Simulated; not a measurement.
## NaHF$_{2}$ (R-3m), one atom moved over a plane

The calculation used an electronic-structure code, DFT r2SCAN, scalar-relativistic, plane waves, PAW. Settings: plane waves to 500 eV, k-mesh 12×12×12 (Γ-centred), Gaussian smearing 0.05 eV. No spin polarisation. Energies are free energies at this smearing, counted from the undisturbed cell; pressure is positive in compression.

The undisturbed cell (as given, not relaxed at this level; it stands at -5.3 GPa, and it needn't be the usual structure):

```
CELL_PARAMETERS angstrom
1.72845 0.99792 4.63887
-1.72845 0.99792 4.63887
0.00000 -1.99584 4.63887
ATOMIC_POSITIONS crystal
Na 0.00000 0.00000 0.00000
H 0.50000 0.50000 0.50000
F 0.41000 0.41000 0.41000
F 0.59000 0.59000 0.59000
```

Atom 1 (Na) is moved by p along (1.000, 0.000, 0.000) and q along (0.000, 1.000, 0.000) (Å), all else fixed. Points are written (p, q).

Energy above the undisturbed cell in eV/cell (a dash: not computed):

| p \ q | -0.600 | -0.300 | 0.000 | 0.300 | 0.600 |
| --- | --- | --- | --- | --- | --- |
| -0.600 | 2.30 | 1.26 | 0.89 | 1.26 | 2.30 |
| -0.300 | 1.17 | 0.40 | 0.18 | 0.40 | 1.17 |
| 0.000 | 0.94 | 0.19 | 0.00 | 0.19 | 0.94 |
| 0.300 | 1.17 | 0.40 | 0.18 | 0.40 | 1.17 |
| 0.600 | 2.30 | 1.26 | 0.89 | 1.26 | 2.30 |

Pressure in GPa:

| p \ q | -0.600 | -0.300 | 0.000 | 0.300 | 0.600 |
| --- | --- | --- | --- | --- | --- |
| -0.600 | 16.0 | 7.3 | 4.1 | 7.3 | 16.0 |
| -0.300 | 6.7 | -0.8 | -3.1 | -0.8 | 6.7 |
| 0.000 | 4.4 | -3.1 | -5.3 | -3.1 | 4.4 |
| 0.300 | 6.7 | -0.8 | -3.1 | -0.8 | 6.7 |
| 0.600 | 16.0 | 7.3 | 4.1 | 7.3 | 16.0 |

Gap on the k-mesh in eV:

| p \ q | -0.600 | -0.300 | 0.000 | 0.300 | 0.600 |
| --- | --- | --- | --- | --- | --- |
| -0.600 | 7.33 | 7.39 | 7.42 | 7.39 | 7.33 |
| -0.300 | 7.41 | 7.41 | 7.41 | 7.41 | 7.41 |
| 0.000 | 7.40 | 7.40 | 7.40 | 7.40 | 7.40 |
| 0.300 | 7.41 | 7.41 | 7.41 | 7.41 | 7.41 |
| 0.600 | 7.33 | 7.39 | 7.42 | 7.39 | 7.33 |

Cost: 9 runs of about 15 core-minutes in all, on Arm Neoverse V1 (shared hosts).